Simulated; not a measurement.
**Ir: properties at the relaxed cell**

The task, for Ir: see whether it has a gap, which orbitals make up the states near it and how charge is shared and measure the bulk modulus from energies at several volumes.

The COD entry's cell or inner coordinates are ideal or old and differ from later refinements, so a difference from it is no clean test against experiment.

Computed with an electronic-structure code (DFT PBE, scalar-relativistic, plane waves, PAW, unless a step's input says otherwise).

2 further runs of the same task are left out: 2 set aside as unsound or not needed.

**What was measured.**

Iridium (fcc metal, Fm-3m): electronic spectra and dielectric response

Iridium is a face-centred cubic metal held together largely by a broad, partly filled 5d band that crosses the Fermi level, so its low-energy optical response joins free-carrier and interband parts. Reflectivity of a sputtered polycrystalline film on oxidised silicon at room temperature, analysed by Kramers–Kronig transformation and Drude–Lorentz fitting, gives a bound-charge dielectric constant at zero frequency of 48 ± 10 [3]. This excludes the Drude term and corresponds to the interband part of a calculated response. Because the crystal is cubic, the film gives the same optical information as a single crystal [3]. The interband absorption peaks include those at 1.0, 1.9, 3.1 and 4.2 eV; they are assigned to transitions from occupied to empty 5d bands with the help of a calculated density of states [3].

Valence-band photoemission on iridium powder places the d-band centre at −3.99 eV relative to the Fermi level [4]. The spectrum samples occupied states only, so a centre taken over the whole d band would lie higher.

The empty 5d states appear at the L₃ edge. The fitted white-line maximum of a powder at room temperature is at 11218.1 ± 0.1 eV [1], while the first derivative for a metal foil gives a threshold of 11215.8 eV [2]. The two mark different points of the edge and need not coincide.

For the metallic component of the 4f₇/₂ and 4f₅/₂ core levels, photoemission gives about 61.0 and 64.0 eV in an anodised Ir(Ni) film on glassy carbon [5], and 60.8 and 63.8 eV in a partly oxidised film grown by atomic layer deposition on NiO/Ni/ZrO₂/n-Si [6]. The spin-orbit splitting is 3.0 eV in both.

Sources

[1] "Spin-Orbit Coupling in Iridium-Based 5d Compounds Probed by X-ray Absorption Spectroscopy" (2012, arXiv:1205.6540)
[2] "Iridium Single Atoms to Nanoparticles: Nurturing the Local Synergy with Cobalt‐Oxide Supported Palladium Nanoparticles for Oxygen Reduction Reaction" (2024, doi:10.1002/advs.202404076)
[3] "Dielectric constants of Ir, Ru, Pt, and IrO2: Contributions from bound charges" (2006, arXiv:cond-mat/0607027)
[4] "Sub-10-nm-sized Au@AuxIr1−x metal-core/alloy-shell nanoparticles as highly durable catalysts for acidic water splitting" (2024, doi:10.1093/nsr/nwae056)
[5] "Oxygen Evolution Reaction at IrO2/Ir(Ni) Film Electrodes Prepared by Galvanic Replacement and Anodization: Effect of Precursor Ni Film Thickness" (2019, doi:10.3390/molecules24112095)
[6] "Atomically dispersed iridium catalysts on silicon photoanode for efficient photoelectrochemical water splitting" (2023, doi:10.1038/s41467-023-36335-0)

The values used for the comparison:

“Phase stability and electronic structure of iridium metal at the megabar range”, 2019, pmc:6586894 reports, for a powder of Ir: bulk modulus 339 ± 3 GPa.

The runs below are set against these values where they give the same quantity.

## 1. Starting point

The structure is cubic, space group Fm-3m (No. 225). Conventional cell: a = 3.871 Å, b = 3.871 Å, c = 3.871 Å, α = 90.00°, β = 90.00°, γ = 90.00°. Ir (site symmetry m-3m) is surrounded by 12 Ir at 2.74 Å.

As a file:

```cif
data_structure
_symmetry_space_group_name_H-M 'P 1'
_symmetry_Int_Tables_number 1
_cell_length_a 2.7370
_cell_length_b 2.7370
_cell_length_c 2.7370
_cell_angle_alpha 60.000
_cell_angle_beta 60.000
_cell_angle_gamma 60.000
_cell_volume 14.50
loop_
_atom_site_label
_atom_site_type_symbol
_atom_site_fract_x
_atom_site_fract_y
_atom_site_fract_z
_atom_site_occupancy
Ir1 Ir 0.00000 0.00000 0.00000 1
```

It is the result of an earlier relaxation at this level (volume 14.50 Å³/atom; gap on the mesh: none (metal)).

## 2. Static run: bands, density of states and charges

Input file input.yaml:

```yaml
crystal:
  lattice:
    - [0.0, 1.9353304885, 1.9353304885]
    - [1.9353304885, 0.0, 1.9353304885]
    - [1.9353304885, 1.9353304885, 0.0]
  atoms:
    - { symbol: Ir, position: [0.0, 0.0, 0.0] }
basis:
  ecutwfc: 420
kpoints:
  mp_grid: { grid: [18, 18, 18] }
  band_path:
    path:
      - [[0.0, 0.0, 0.0], [0.5, 0.0, 0.5], [0.625, 0.25, 0.625]]
      - [[0.375, 0.375, 0.75], [0.0, 0.0, 0.0], [0.5, 0.5, 0.5], [0.5, 0.25, 0.75], [0.5, 0.0, 0.5]]
    npoints: 14
hamiltonian:
  xc: pbe
scf:
  occupations: { method: gaussian, width: 0.1 }
  n_extra_bands: 6
output:
  forces: true
  stress: true
  eigenvalues: true
  populations: true
  dos: { projected: true, de: 0.02, nscf_kmesh: { grid: [27, 27, 27] } }
  bader: true
  write_density: true
  write_potential: true
  elf: true
  volumetric_format: npy
```

Started as:

```bash
> dft run input.yaml --threads 1 --pin off --max-ram 2560MiB --backend cpu --events-out ev --progress --plain --runs-dir out
```

Standard output, shortened:

```text
Warning: RAYON_NUM_THREADS=1 ignored (pool sized by the plan → 1); use --threads N
scf.n_extra_bands = 6 over 9 filled bands (N_el = 17.0): the run solves 15 bands
[...]
Pseudopotentials: kind: paw
Pseudopotential: Ir, paw, valence charge 17, recommended cutoff 420 eV (normal), Ir.paw
Functional definition: PBE
[...]
Crystal: 1 atoms, lattice volume = 14.498 Å³
Basis set: ecut = 420 eV, 283 PW (Γ), exchange–correlation on 40×40×40 points (8 copies of the dense FFT grid, shifted against one another)
Bands: 15, of which v1, the nominal top of the filled ones, is band 9 counted from 1 (8 counted from 0)
Symmetry: 48 space group operations
Space group: Fm-3m (ITA 225), of the structure as read, at distance tolerance 2.4e-5 Å
k-points: 195 of 5832
[...]
SCF iter   1: F=—  HF=-11935.312705 eV  |F-HF|=—  |Δ(HF+E_count)|=         —  Δρ=3.93e-3  dr2=2.99e-4  ethr=1.77e-3  ⟨swp⟩=5.0  Hψ=15219  notcnv=0  defer=108
[...]
SCF iter   6: F=-11935.313394 eV  HF=-11935.313394 eV  |F-HF|=2.18e-11  |Δ(HF+E_count)|=   1.11e-7  Δρ=1.02e-6  dr2=5.41e-11  ethr=5.88e-10  ⟨swp⟩=10.5  Hψ=16314  notcnv=0
[...]
NSCF: frozen V_eff on 86 k-points
NSCF: frozen V_eff on 560 k-points
SCF converged after 6 iterations
Free energy (F): -11935.313394 eV
[...]
E sigma→0 (E₀):  -11935.310743 eV
Entropy (-TS):   -0.005302 eV (-5.302 meV/atom)
Fermi energy:    25.076870 eV
[...]
--- Forces (eV/Å), atoms counted from 1 ---
  atom   1  Ir     0.00000000    -0.00000000     0.00000000
[...]
--- Stress (GPa, compression-positive) ---
       -0.020470       0.000000       0.000000
        0.000000      -0.020470      -0.000000
        0.000000      -0.000000      -0.020470
  P = ⅓ Tr σ = -0.0205 GPa (-0.205 kbar)
--- Band table (eV; the first three rows and the last of 195) ---
  k-point 0: bands = ["-67.7589", "-24.2657", "-24.2657", "-24.2657", "14.1761", "21.2968", "21.2968", "21.2968", "23.8886", "23.8886", "38.7149", "44.0913", "44.0913", "44.0913", "49.4800"]
[...]
--- Löwdin populations: 1 site ---
  site symbol       q [e]
     0     Ir     16.8021
  spilling = 0.011639 (of n_electrons = 17.000000)
--- Bader charges: 1 site ---
  site symbol  charge [e]  shift [e]
     0     Ir      0.0000     0.0000
  estimated error of the sums over rays = 6.3e-7 e
```

It took 6.2 s on 1 thread of Intel Xeon 6975P-C (Granite Rapids), shared host; peak memory 0.35 GiB.

Site by site:

| atom | Löwdin electrons | Bader charge (e) | Bader volume (Å³) |
| --- | --- | --- | --- |
| Ir1 | 16.80 | +0.00 | 14.5 |

The Löwdin counts miss 0.20 of the 17 electrons, which the atomic orbitals do not span, so they are no charges.

bands.tsv at the labelled points (eV, zero at the Fermi level; the bands nearest the Fermi level):

```tsv
point	band 5	band 6	band 7	band 8	band 9	band 10	band 11
Γ	-10.90	-3.78	-3.78	-3.78	-1.19	-1.19	13.64
X	-7.68	-7.12	0.80	1.39	1.39	1.64	10.17
U	-6.74	-5.82	-2.83	-0.89	0.56	6.11	7.49
K	-6.74	-5.82	-2.83	-0.89	0.56	6.11	7.49
Γ	-10.90	-3.78	-3.78	-3.78	-1.19	-1.19	13.64
L	-7.89	-3.88	-3.88	-0.75	0.83	0.83	7.00
W	-6.08	-4.75	-4.75	-1.77	1.40	7.90	8.82
X	-7.68	-7.12	0.80	1.39	1.39	1.64	10.17
```

Counts of states by energy window (eV from the Fermi level), total and by projection:

```csv
from,to,total,Ir 6s,Ir 5d
-8,-7,0.65,0.25,0.40
-7,-6,1.20,0.17,1.01
-6,-5,0.99,0.03,0.93
-5,-4,1.23,0.06,1.14
-4,-3,1.64,0.09,1.49
-3,-2,1.01,0.05,0.91
-2,-1,1.14,0.04,1.06
-1,0,0.90,0.03,0.85
0,1,1.31,0.03,1.26
1,2,0.50,0.06,0.42
2,3,0.28,0.08,0.14
3,4,0.28,0.10,0.10
4,5,0.26,0.10,0.06
5,6,0.22,0.10,0.03
```

A further 8 or so states lie below the table's range.

Axes a, b and c in the maps are those of this run's conventional cell (a, b, c = 3.871, 3.871, 3.871 Å).

Density in a lattice plane of the grid's cell (edges 3.87 and 3.87 Å, at 0.000 of the third edge), which holds Ir.

Ten even steps from '0' (0.17 e/Å³) to '9' (9.00 e/Å³):
```
998641000000000000014689
886421000000000000012468
554210000000000000001245
221100000000000000000112
000000000000000000000000
000000000112221100000000
000000001245554210000000
000000012468886421000000
000000014689998641000000
000000024799999742000000
000000014689998641000000
000000012468886421000000
000000001245554210000000
000000000112221100000000
000000000000000000000000
221100000000000000000112
554210000000000000001245
886421000000000000012468
998641000000000000014689
999742000000000000024799
```
Columns run along the first of these edges and rows up along the second, over one cell in 24 and 20 even steps from the bottom left corner. Atoms in the plane (fractional): Ir at (0.00, 0.00), Ir at (0.50, 0.50).

ELF in the same plane.

Ten even steps from ' ' (0.14) to '@' (0.70):
```
++**%%@@%%**--::....          ....::--**%%@@%%**
@@@@@@%%##==::::::....      ....::::::==##%%@@@@
@@@@%%**==--::::::::..........::::::::--==**%%@@
####++==--::------::::::::::::::------::--==++##
==----::::------::::----==----::::------::::----
::::::::------::--==++######++==--::------::::::
......::::::::--==**%%@@@@@@%%**==--::::::::....
    ....::::::==##%%@@@@@@@@@@%%##==::::::....  
      ....::--**%%@@%%**++**%%@@%%**--::....    
      ....::==##@@@@##==::==##@@@@##==::....    
      ....::--**%%@@%%**++**%%@@%%**--::....    
    ....::::::==##%%@@@@@@@@@@%%##==::::::....  
......::::::::--==**%%@@@@@@%%**==--::::::::....
::::::::------::--==++######++==--::------::::::
==----::::------::::----==----::::------::::----
####++==--::------::::::::::::::------::--==++##
@@@@%%**==--::::::::..........::::::::--==**%%@@
@@@@@@%%##==::::::....      ....::::::==##%%@@@@
++**%%@@%%**--::....          ....::--**%%@@%%**
::==##@@@@##==::....          ....::==##@@@@##==
```
Columns run along the first of these edges and rows up along the second, over one cell in 24 and 20 even steps from the bottom left corner. Atoms in the plane (fractional): Ir at (0.00, 0.00), Ir at (0.50, 0.50).

Both are smooth fields of the valence electrons: close to the nuclei they are not physical.

## 3. Point at V/V0 = 0.97

Input file input.yaml:

```yaml
crystal:
  lattice:
    - [0.0, 1.9157803591, 1.9157803591]
    - [1.9157803591, 0.0, 1.9157803591]
    - [1.9157803591, 1.9157803591, 0.0]
  atoms:
    - { symbol: Ir, position: [0.0, 0.0, 0.0] }
basis:
  ecutwfc: 420
kpoints:
  mp_grid: { grid: [18, 18, 18] }
hamiltonian:
  xc: pbe
scf:
  occupations: { method: gaussian, width: 0.1 }
output:
  forces: true
  stress: true
  eigenvalues: true
```

Started as:

```bash
> dft run input.yaml --threads 1 --pin off --max-ram 2560MiB --backend cpu --events-out ev --progress --plain --runs-dir out
```

Standard output, shortened:

```text
Warning: RAYON_NUM_THREADS=1 ignored (pool sized by the plan → 1); use --threads N
[...]
[... 3 set-up lines as earlier in the session ...]
[...]
Crystal: 1 atoms, lattice volume = 14.063 Å³
Basis set: ecut = 420 eV, 283 PW (Γ), exchange–correlation on 40×40×40 points (8 copies of the dense FFT grid, shifted against one another)
Bands: 13, of which v1, the nominal top of the filled ones, is band 9 counted from 1 (8 counted from 0)
[... 2 set-up lines as earlier in the session ...]
k-points: 195 of 5832
[...]
SCF iter   1: F=—  HF=-11935.297553 eV  |F-HF|=—  |Δ(HF+E_count)|=         —  Δρ=4.01e-3  dr2=3.46e-4  ethr=1.77e-3  ⟨swp⟩=5.0  Hψ=12777  notcnv=0
[...]
SCF iter   6: F=-11935.298376 eV  HF=-11935.298376 eV  |F-HF|=7.28e-12  |Δ(HF+E_count)|=   4.90e-9  Δρ=6.84e-7  dr2=1.21e-11  ethr=2.05e-10  ⟨swp⟩=3.2  Hψ=8772  notcnv=0
[...]
SCF converged after 6 iterations
Free energy (F): -11935.298376 eV
[...]
E sigma→0 (E₀):  -11935.295879 eV
Entropy (-TS):   -0.004992 eV (-4.992 meV/atom)
Fermi energy:    26.059623 eV
[...]
--- Forces (eV/Å), atoms counted from 1 ---
  atom   1  Ir    -0.00000000     0.00000000    -0.00000000
[...]
--- Stress (GPa, compression-positive) ---
       11.431811       0.000000       0.000000
        0.000000      11.431811       0.000000
        0.000000      -0.000000      11.431811
  P = ⅓ Tr σ = 11.4318 GPa (114.318 kbar)
--- Band table (eV; the first three rows and the last of 195) ---
  k-point 0: bands = ["-66.8689", "-23.3465", "-23.3465", "-23.3465", "14.8329", "22.0969", "22.0969", "22.0969", "24.8171", "24.8171", "39.6057", "45.1518", "45.1518"]
[...]
```

It took 0.99 s on 1 thread of Intel Xeon 6975P-C (Granite Rapids), shared host; peak memory 0.33 GiB.

## 4. The cell scaled to 1.03 of its volume

Edit input.yaml of step 3 so:

```diff
@@ -2,5 +2,5 @@
   lattice:
-    - [0.0, 1.9157803591, 1.9157803591]
-    - [1.9157803591, 0.0, 1.9157803591]
-    - [1.9157803591, 1.9157803591, 0.0]
+    - [0.0, 1.9544934228, 1.9544934228]
+    - [1.9544934228, 0.0, 1.9544934228]
+    - [1.9544934228, 1.9544934228, 0.0]
   atoms:
```

Started as:

```bash
> dft run input.yaml --threads 1 --pin off --max-ram 2560MiB --backend cpu --events-out ev --progress --plain --runs-dir out
```

Standard output, shortened:

```text
Warning: RAYON_NUM_THREADS=1 ignored (pool sized by the plan → 1); use --threads N
[...]
[... 3 set-up lines as earlier in the session ...]
[...]
Crystal: 1 atoms, lattice volume = 14.933 Å³
Basis set: ecut = 420 eV, 283 PW (Γ), exchange–correlation on 40×40×40 points (8 copies of the dense FFT grid, shifted against one another)
Bands: 13, of which v1, the nominal top of the filled ones, is band 9 counted from 1 (8 counted from 0)
[... 1 set-up line as earlier in the session ...]
Space group: Fm-3m (ITA 225), of the structure as read, at distance tolerance 2.5e-5 Å
k-points: 195 of 5832
[...]
SCF iter   1: F=—  HF=-11935.298962 eV  |F-HF|=—  |Δ(HF+E_count)|=         —  Δρ=3.94e-3  dr2=3.12e-4  ethr=1.77e-3  ⟨swp⟩=5.0  Hψ=12635  notcnv=0
[...]
SCF iter   6: F=-11935.299999 eV  HF=-11935.299999 eV  |F-HF|=1.48e-9  |Δ(HF+E_count)|=   2.92e-8  Δρ=4.90e-6  dr2=2.46e-9  ethr=3.21e-10  ⟨swp⟩=3.0  Hψ=9082  notcnv=0
[...]
SCF converged after 6 iterations
Free energy (F): -11935.299999 eV
[...]
E sigma→0 (E₀):  -11935.297189 eV
Entropy (-TS):   -0.005620 eV (-5.620 meV/atom)
Fermi energy:    24.150336 eV
[...]
--- Forces (eV/Å), atoms counted from 1 ---
  atom   1  Ir    -0.00000000    -0.00000000     0.00000000
[...]
--- Stress (GPa, compression-positive) ---
       -9.555474      -0.000000       0.000000
        0.000000      -9.555474      -0.000000
        0.000000      -0.000000      -9.555474
  P = ⅓ Tr σ = -9.5555 GPa (-95.555 kbar)
--- Band table (eV; the first three rows and the last of 195) ---
  k-point 0: bands = ["-68.5985", "-25.1309", "-25.1309", "-25.1309", "13.5606", "20.5403", "20.5403", "20.5403", "23.0128", "23.0128", "37.8685", "43.0823", "43.0823"]
[...]
```

Run time: 1 s. Hardware: 1 thread of Intel Xeon 6975P-C (Granite Rapids), shared host; peak memory 0.33 GiB.

(Part 1 of 2 ends here.)
